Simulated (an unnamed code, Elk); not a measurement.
# Core levels against volume in HfO₂

```yaml
crystal:
  lattice:
    - [0.00000, 2.55750, 2.55750]
    - [2.55750, 0.00000, 2.55750]
    - [2.55750, 2.55750, 0.00000]
  atoms:
    - { symbol: Hf, position: [0.00000, 0.00000, 0.00000] }
    - { symbol: O, position: [0.25000, 0.25000, 0.25000] }
    - { symbol: O, position: [0.75000, 0.75000, 0.75000] }
```

Atoms are numbered in the order listed.

The cell is COD entry 9009016, as deposited and not checked against the literature; nothing was relaxed.

Level of theory: DFT, PBE, all-electron APW+lo, Dirac cores, scalar-relativistic bands in Elk 11.2.3 with local patches.

Sampling and basis: a Γ-centred 9×9×9 k mesh, Fermi–Dirac smearing of 0.0136 eV, R·Kmax = 8 on the mean sphere radius, lmax = 10, no spin polarisation; the unnamed code's LAPW agrees with Elk's plain run of this crystal within 0.15 eV in the gap (where the two part, Elk's levels and gaps are left out).

The cell is scaled evenly. Fractional coordinates are held (clamped ions).

Sphere radii are held at Hf 2.33, O 1.50 bohr; cores are solved by the Dirac equation on point nuclei.

Only quantities that a quadratic follows smoothly over the whole series are listed; rougher ones are left out.

```tsv
ln(V/Vcell)	Hf 4d5/2 below the valence top (eV)	O 1s below the valence top (eV)
-0.0619	195.894	504.104
-0.0408	196.009	504.125
-0.0202	196.123	504.146
-0.0101	196.179	504.156
0.0000	196.234	504.167
0.0198	196.344	504.187
0.0392	196.451	504.207
0.0583	196.556	504.227
```

Task: Fit the series: how does the valence top move against each core level?

Result: Least-squares fits y = p0 + p1 x + p2 x² to the rows give Hf 4d5/2 below the valence top (eV): p1 = 5.51, p2 = 0.14; O 1s below the valence top (eV): p1 = 1.02, p2 = 0.19. Were the core levels fixed on an absolute scale, p1 would be the deformation potential of the valence top; they shift too, and differently on each atom.

Task: One run, at ln(V/Vcell) = 0.0100, is withheld. Predict its row.

Result: The fits give 196.290, 504.177; the run gave 196.289, 504.177.

Wall time of the runs with 3 atoms in the input: unnamed code, 18 s. They ran on one thread of Arm Neoverse V1 or Intel Xeon 6975P-C (Granite Rapids), where recorded. Some hosts were shared, so the times are rough. The unnamed code was a development build.
